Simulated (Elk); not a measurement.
# ZnS (F-43m) in Elk: a series of runs, part 2 of 2

Elk 11.2.3 (patched build). The steps go on from the part before.

## 3. Band structure, LDA

The input, elk.in:

```
tasks
  0
  21

xctype
  3

rgkmax
  8.0

gmaxvr
  14.0

lmaxapw
  9

lmaxo
  8

nrmtscf
  1.5

nempty
  8

epspot
  1e-06

epsengy
  1e-05

maxscl
  120

stype
  3

swidth
  0.001837466

tforce
  .true.

plot1d
  10 80
  0.0 0.0 0.0
  0.5 0.0 0.5
  0.5 0.25 0.75
  0.375 0.375 0.75
  0.0 0.0 0.0
  0.5 0.5 0.5
  0.625 0.25 0.625
  0.5 0.25 0.75
  0.5 0.5 0.5
  0.375 0.375 0.75

sppath
  './'

avec
  0.00000000000 5.10603998874 5.10603998874
  5.10603998874 0.00000000000 5.10603998874
  5.10603998874 5.10603998874 0.00000000000

atoms
  2
  'Zn.in'
  1
  0.7500000000 0.7500000000 0.7500000000   0.000 0.000 0.000
  'S.in'
  1
  0.0000000000 0.0000000000 0.0000000000   0.000 0.000 0.000

ngridk
  9 9 9
```

The input, Zn.in:

```
 'Zn'                                       : spsymb
 'zinc'                                     : spname
  -30.0000                                  : spzn
   119233.3130                              : spmass
  0.365148E-06    2.1600    37.9880    500    : rminsp, rmt, rmaxsp, nrmt
  10                                        : nstsp
   1   0   1   2.00000  T                   : nsp, lsp, ksp, occsp, spcore
   2   0   1   2.00000  T
   2   1   1   2.00000  T
   2   1   2   4.00000  T
   3   0   1   2.00000  T
   3   1   1   2.00000  F
   3   1   2   4.00000  F
   3   2   2   4.00000  F
   3   2   3   6.00000  F
   4   0   1   2.00000  F
   1                                        : apword
    0.1500   0  F                           : apwe0, apwdm, apwve
   0                                        : nlx
   5                                        : nlorb
   0   2                                    : lorbl, lorbord
    0.1500   0  F                           : lorbe0, lorbdm, lorbve
    0.1500   1  F
   1   2                                    : lorbl, lorbord
    0.1500   0  F                           : lorbe0, lorbdm, lorbve
    0.1500   1  F
   2   2                                    : lorbl, lorbord
    0.1500   0  F                           : lorbe0, lorbdm, lorbve
    0.1500   1  F
   1   2                                    : lorbl, lorbord
    0.1500   0  F                           : lorbe0, lorbdm, lorbve
   -3.0221   0  T
   2   2                                    : lorbl, lorbord
    0.1500   0  F                           : lorbe0, lorbdm, lorbve
   -0.3778   0  T
```

The input, S.in:

```
 'S'                                        : spsymb
 'sulphur'                                  : spname
  -16.0000                                  : spzn
   58450.91931                              : spmass
  0.500000E-06    1.9800    35.5775    400    : rminsp, rmt, rmaxsp, nrmt
   7                                        : nstsp
   1   0   1   2.00000  T                   : nsp, lsp, ksp, occsp, spcore
   2   0   1   2.00000  T
   2   1   1   2.00000  T
   2   1   2   4.00000  T
   3   0   1   2.00000  F
   3   1   1   2.00000  F
   3   1   2   2.00000  F
   1                                        : apword
    0.1500   0  F                           : apwe0, apwdm, apwve
   0                                        : nlx
  4    : nlorb
   0   2                                    : lorbl, lorbord
    0.1500   0  F                           : lorbe0, lorbdm, lorbve
    0.1500   1  F
   1   2                                    : lorbl, lorbord
    0.1500   0  F                           : lorbe0, lorbdm, lorbve
    0.1500   1  F
   0   2                                    : lorbl, lorbord
    0.1500   0  F                           : lorbe0, lorbdm, lorbve
   -0.6346   0  T
   2   2
    0.3000   0  F
    0.3000   1  F
```

Potentials or basis: APW+lo.

On the command line:

```console
OMP_NUM_THREADS=2 elk
```

INFO.OUT:

```text
┌─────────────────────────┐
│ Elk code version 11.2.3 │
└─────────────────────────┘

All units are atomic (Hartree, Bohr, etc.)

┌─────────────────────────────────────────────────┐
│ Ground-state run starting from atomic densities │
└─────────────────────────────────────────────────┘

Lattice vectors :
   0.000000000       5.106039989       5.106039989
   5.106039989       0.000000000       5.106039989
   5.106039989       5.106039989       0.000000000

Reciprocal lattice vectors :
 -0.6152698883      0.6152698883      0.6152698883
  0.6152698883     -0.6152698883      0.6152698883
  0.6152698883      0.6152698883     -0.6152698883

Unit cell volume      :    266.2457174
Brillouin zone volume :   0.9316589797

Muffin-tin inner radius fraction :   0.1000000000E-01

Nuclei treated as point charges

Species : 1 (Zn)
 parameters loaded from : Zn.in
 name : zinc
 nuclear charge    :   -30.00000000
 electronic charge :    30.00000000
 atomic mass :    119233.3130
 muffin-tin radius :    2.160000000
 number of radial points in muffin-tin :    749
 inner part over the whole radius :   0.9853798966E-02
 number on inner part of muffin-tin    :    533
 approximate nuclear radius :   0.7484757725E-04
 number of mesh points to nuclear radius :    269
 atomic positions (lattice), magnetic fields (Cartesian) :
  1 :   0.00000000  0.00000000  0.00000000    0.00000000  0.00000000  0.00000000

Species : 2 (S)
 parameters loaded from : S.in
 name : sulphur
 nuclear charge    :   -16.00000000
 electronic charge :    16.00000000
 atomic mass :    58450.91931
 muffin-tin radius :    1.980000000
 number of radial points in muffin-tin :    597
 inner part over the whole radius :   0.9992800666E-02
 number on inner part of muffin-tin    :    421
 approximate nuclear radius :   0.6195814986E-04
 number of mesh points to nuclear radius :    201
 atomic positions (lattice), magnetic fields (Cartesian) :
  1 :   0.25000000  0.25000000  0.25000000    0.00000000  0.00000000  0.00000000

Total number of atoms per unit cell :    2
Total muffin-tin volume :    74.72838587
 ratio of muffin-tin to unit cell volume :   0.2806745085
[... 139 lines left out ...]
 interstitial                :    3.595642715
 muffin-tins (core leakage)
  species : 1 (Zn)
   atom 1                    :    28.32748560     (  0.3675141835E-03)
  species : 2 (S)
   atom 1                    :    14.07687169     (  0.3101809045E-03)
 total in muffin-tins        :    42.40435729
 total calculated charge     :    45.99938584
 total charge                :    46.00000000
 error                       :   0.6141639894E-03

RMS change in Kohn-Sham potential (target) :   0.1310217570     (  0.1000000000E-05)
Absolute change in total energy (target)   :   0.1334624476     (  0.1000000000E-04)

[... 12 loops left out; their totals and residuals stand in TOTENERGY.OUT and RMSDVS.OUT ...]

┌──────────────────┐
│ Loop number : 15 │
└──────────────────┘

Energies :
 Fermi                       :     0.15986730577009
 sum of occupied eigenvalues :     -1251.0868514453
 electron kinetic            :      2224.8994854290
 core electron kinetic       :      1997.3562041055
 Coulomb                     :     -4323.0348539130
 Coulomb potential           :     -3352.4005901985
 nuclear-nuclear             :     -297.19504267166
 electron-nuclear            :     -4705.3856047082
 Madelung                    :     -2646.8345588138
 xc potential                :     -123.58574667591
 exchange                    :     -89.453649298236
 correlation                 :     -3.9188709650171
 electron entropic           :    -0.54003794333938E-11
 total energy                :     -2191.5078887472
[... 9 lines left out ...]
Charges :
 core                        :    22.00000000
 valence                     :    24.00000000
 interstitial                :    3.664882396
 muffin-tins (core leakage)
  species : 1 (Zn)
   atom 1                    :    28.48520023     (  0.3512072246E-03)
  species : 2 (S)
   atom 1                    :    13.84991737     (  0.3076922153E-03)
 total in muffin-tins        :    42.33511760
 total calculated charge     :    45.99939786
 total charge                :    46.00000000
 error                       :   0.6021376871E-03

RMS change in Kohn-Sham potential (target) :   0.3592555020E-07 (  0.1000000000E-05)
Absolute change in total energy (target)   :   0.6561774171E-05 (  0.1000000000E-04)

Convergence targets achieved

┌──────────────────┐
│ Loop number : 16 │
└──────────────────┘

Energies :
 Fermi                       :     0.15986728744469
 sum of occupied eigenvalues :     -1251.0868508661
 electron kinetic            :      2224.8994856418
 core electron kinetic       :      1997.3562047918
 Coulomb                     :     -4323.0348539766
 Coulomb potential           :     -3352.4005906864
 nuclear-nuclear             :     -297.19504267166
 electron-nuclear            :     -4705.3856044442
 Madelung                    :     -2646.8345586334
 xc potential                :     -123.58574582144
 exchange                    :     -89.453649289616
 correlation                 :     -3.9188709647457
 electron entropic           :    -0.54003641793282E-11
 total energy                :     -2191.5078885892
[... 9 lines left out ...]
Charges :
 core                        :    22.00000000
 valence                     :    24.00000000
 interstitial                :    3.664882466
 muffin-tins (core leakage)
  species : 1 (Zn)
   atom 1                    :    28.48520018     (  0.3512072214E-03)
  species : 2 (S)
   atom 1                    :    13.84991735     (  0.3076922311E-03)
 total in muffin-tins        :    42.33511753
 total calculated charge     :    45.99939786
 total charge                :    46.00000000
 error                       :   0.6021376931E-03

┌──────────────────────────────┐
│ Self-consistent loop stopped │
└──────────────────────────────┘

Warning : core states of species 1 leak from the muffin-tin :   0.3512072214E-03

Warning : core states of species 2 leak from the muffin-tin :   0.3076922311E-03

Wrote STATE.OUT

Forces :
 species :    1 (Zn)
  atom :    1
   Hellmann-Feynman          :     0.00000000    0.00000000    0.00000000
   IBS                       :    -0.00000000   -0.00000000   -0.00000000
   total force               :    -0.00000000   -0.00000000   -0.00000000
   total magnitude           :     0.00000000
 species :    2 (S)
  atom :    1
   Hellmann-Feynman          :     0.00000000    0.00000000   -0.00000000
   IBS                       :    -0.00000000   -0.00000000    0.00000000
   total force               :     0.00000000    0.00000000    0.00000000
   total magnitude           :     0.00000000
```

BANDLINES.OUT:

```text
0.000000000      -4.931545010
   0.000000000       3.081846836

  0.6152698883      -4.931545010
  0.6152698883       3.081846836

  0.9229048325      -4.931545010
  0.9229048325       3.081846836

   1.140435588      -4.931545010
   1.140435588       3.081846836

   1.793027853      -4.931545010
   1.793027853       3.081846836

   2.325867207      -4.931545010
   2.325867207       3.081846836

   2.702641527      -4.931545010
   2.702641527       3.081846836

   2.920172282      -4.931545010
   2.920172282       3.081846836

   3.355233792      -4.931545010
   3.355233792       3.081846836

   3.732008112      -4.931545010
   3.732008112       3.081846836
```

Wall time 38 s (2 threads of Arm Neoverse V1, shared host); peak memory 0.09 GiB.

What came out:

| Quantity | Value |
| --- | --- |
| Free energy | -59633.9676 eV |
| Band gap on the k mesh | 1.86 eV, direct |
| Band gap along the path | 1.86 eV, direct |

Levels at the corners of the path, in eV from the valence-band top:
```
point  band 8  band 9  band 10  band 11  band 12  band 13  band 14  band 15  band 16  band 17
    Γ   -5.99   -5.99     0.00     0.00     0.00     1.86     6.22     6.22     6.22    11.52
    X   -5.92   -5.77    -4.66    -2.25    -2.25     3.19     3.88    10.70    11.75    11.75
    W   -6.03   -5.59    -4.68    -2.80    -2.77     5.52     5.89     7.66     8.00    12.20
    K   -5.96   -5.64    -4.71    -3.17    -1.83     3.93     5.80     9.15     9.60    10.41
    Γ   -5.99   -5.99     0.00     0.00     0.00     1.86     6.22     6.22     6.22    11.52
    L   -5.97   -5.79    -5.38    -0.88    -0.88     3.09     6.76     6.76     8.62    11.85
    U   -5.96   -5.64    -4.71    -3.17    -1.83     3.93     5.80     9.15     9.60    10.41
    W   -6.03   -5.59    -4.68    -2.80    -2.77     5.52     5.89     7.66     8.00    12.20
    L   -5.97   -5.79    -5.38    -0.88    -0.88     3.09     6.76     6.76     8.62    11.85
    K   -5.96   -5.64    -4.71    -3.17    -1.83     3.93     5.80     9.15     9.60    10.41
```

Caveat: some core charge leaks from the spheres.

## 4. Comparison with measurements

Step 2. Against the measured gap of ZnS, 3.85 eV (direct; 19 K; quoted in “Electronic, vibrational, and thermodynamic properties of ZnS (zincblende and rocksalt structure)”, 2009, arxiv:0911.5022), the calculated 2.11 eV is off by -1.74 eV. The value is that of PBE, without temperature or zero-point motion. Semilocal functionals fall short of measured gaps as a rule.

Step 3. Against the measured gap of ZnS, 3.85 eV (direct; 19 K; quoted in “Electronic, vibrational, and thermodynamic properties of ZnS (zincblende and rocksalt structure)”, 2009, arxiv:0911.5022), the calculated 1.86 eV is off by -1.99 eV. So large a miss can be the level of theory's own, or it may mean another phase, state or a wrong row. The value is that of LDA, without temperature or zero-point motion. Semilocal functionals fall short of measured gaps as a rule.
